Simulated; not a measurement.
Li2FeS2: single point with PBE

Crystal: Li2FeS2.

```xyz
5
Lattice="-1.6948 2.3294 5.5188 1.6948 -2.3294 5.5188 1.6948 2.3294 -5.5188" Properties=species:S:1:pos:R:3 pbc="T T T"
Fe    0.0000    0.0000    0.0000
S     1.6948    0.0000    1.5032
S     0.0000    2.3294    4.0157
Li    0.0000    0.0000    3.3288
Li    0.0000    0.0000    7.7088
```

The cell comes from a database or a generator and needn't be the stable form of this composition.

* Program: an electronic-structure code
* Task: single point
* Functional: PBE
* Potentials or basis: built-in PAW
* Cutoff: 420 eV (not typed: the program's choice for these potentials)
* k mesh: 8 × 8 × 8
* Occupations: fermi-dirac, width 0.05 eV
* Spin: collinear spin, ferromagnetic start
* Starting moments: [4.5, 0.0, 0.0, 0.0, 0.0] μB
* Fixed moment: 4.5 μB

```
Pressure        : 7.4 GPa
Largest force   : 1.760 eV/Å
Net moment      : 4.50 μB per cell
Absolute moment : 4.50 μB per cell
Site moments    : Fe +3.33; S +0.19; Li +0.03 μB
```

Forces in eV/Å, atoms in the order of the input:
```
Fe   0.000  0.000  0.000
S    0.000  0.000  1.760
S    0.000  0.000 -1.760
Li   0.000  0.000  0.023
Li   0.000  0.000 -0.023
```

Stress tensor (GPa, compression positive):
```
10.80  0.00  0.00
 0.00  0.06  0.00
 0.00  0.00 11.33
```

Wall time 16 s on 2 threads of Arm Neoverse V1, with other jobs on the host, peak memory 0.56 GiB.

Caveat: the total moment is fixed, so each spin has its own Fermi level; a cell with one magnetic atom can't hold antiferromagnetic order, which such compounds often take; forces of over 1 eV/Å show positions far from the minimum, so gaps and moduli don't describe the material at rest; the thresholds are loose for stress.
